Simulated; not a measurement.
## TaW: opening a crack plane

TaW, Cmmm, a = 3.242 Å, b = 4.615 Å, c = 4.551 Å. The structure is a Materials Project entry; whether it is the stable form wasn't checked. The program: PBE, PAW, 420 eV, Γ-centred 22×22×5 mesh on 6 atoms, Gaussian smearing 0.15 eV; no spin polarisation. One cut on (001) per cell of 6 atoms is opened rigidly by x, between planes of Ta and W that stand 2.28 Å apart; y is the energy per area (7.479 Å², 1 eV/Å² = 16.02 J/m²).

| x (Å) | y (J/m²) |
| --- | --- |
| 0.00 | 0.000 |
| 0.50 | 1.184 |
| 1.00 | ? |
| 2.00 | 5.099 |
| 3.00 | 5.661 |
| 6.00 | 5.790 |

Fit the universal binding curve y = W[1 − (1 + x/l) e^(−x/l)] to the other rows, give the peak stress, and predict the missing value.

Least squares gives W = 5.84 J/m² and l = 0.575 Å. The stress dy/dx peaks at x = l with W/(e l) = 37.4 GPa, for rigid faces. At x = 1.00: x/l = 1.739, y = 3.030 J/m². The run gave 3.011 J/m², so the fit is 0.019 J/m² too high, within the rms miss on the fitted rows (0.058 J/m²).

Spin–orbit coupling is left out, which can shift energies with elements as heavy as these.

Cost: 6 runs of about 15 core-minutes in all, on AMD EPYC 7B13 (Zen 3) (shared hosts).